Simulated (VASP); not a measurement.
The system is YSb.

```
CELL_PARAMETERS angstrom
0.00000 3.09500 3.09500
3.09500 0.00000 3.09500
3.09500 3.09500 0.00000
ATOMIC_POSITIONS crystal
Sb 0.00000 0.00000 0.00000
Y 0.50000 0.50000 0.50000
```

- Program: VASP 6.6.1
- Task: relaxation of cell and atoms
- Functional: PBEsol
- Dispersion: rVV10
- Potentials or basis: VASP PAW PBE potentials, release 64 (Sb, Y_sv)
- Cutoff: 600 eV
- k mesh: 8 × 8 × 8
- Occupations: fermi-dirac, width 0.05 eV
- Spin: no spin polarisation

At the start: pressure -2.4 GPa; volume 29.65 Å³/atom.

Q: Where does the relaxation end?

A: Over 3 steps the energy falls by 8.6 meV/atom and the volume is 28.52 Å³/atom (-3.8 %); space group Fm-3m (No. 225, to 0.05 Å).

The path:
| step | energy change (eV) | largest force (eV/Å) | pressure (GPa) | volume (Å³) |
| --- | --- | --- | --- | --- |
| 1 | 0.0000 | 0.0000 | -2.37 | 59.29 |
| 2 | -0.0095 | 0.0000 | 1.75 | 55.61 |
| 3 | -0.0172 | 0.0000 | 0.01 | 57.04 |

Final structure:
```
Sb Y
1.0
     0.00000    3.05535    3.05535
     3.05535    0.00000    3.05535
     3.05535    3.05535    0.00000
Sb Y
1 1
Direct
  0.00000 0.00000 0.00000
  0.50000 0.50000 0.50000
```

Caveat: the PAW data sets were made with another functional, which shifts forces and pressure a little; pairwise dispersion overbinds metals, which lowers pressure and volume.

Timing: the VASP run behind this (2 atoms in its input) needed 3.7 min (wall time) on one MPI rank of Intel Xeon Platinum 8488C (Sapphire Rapids). Launch command: `mpirun -np 1 vasp_std > vasp.out`. The host was shared, so the time is rough.
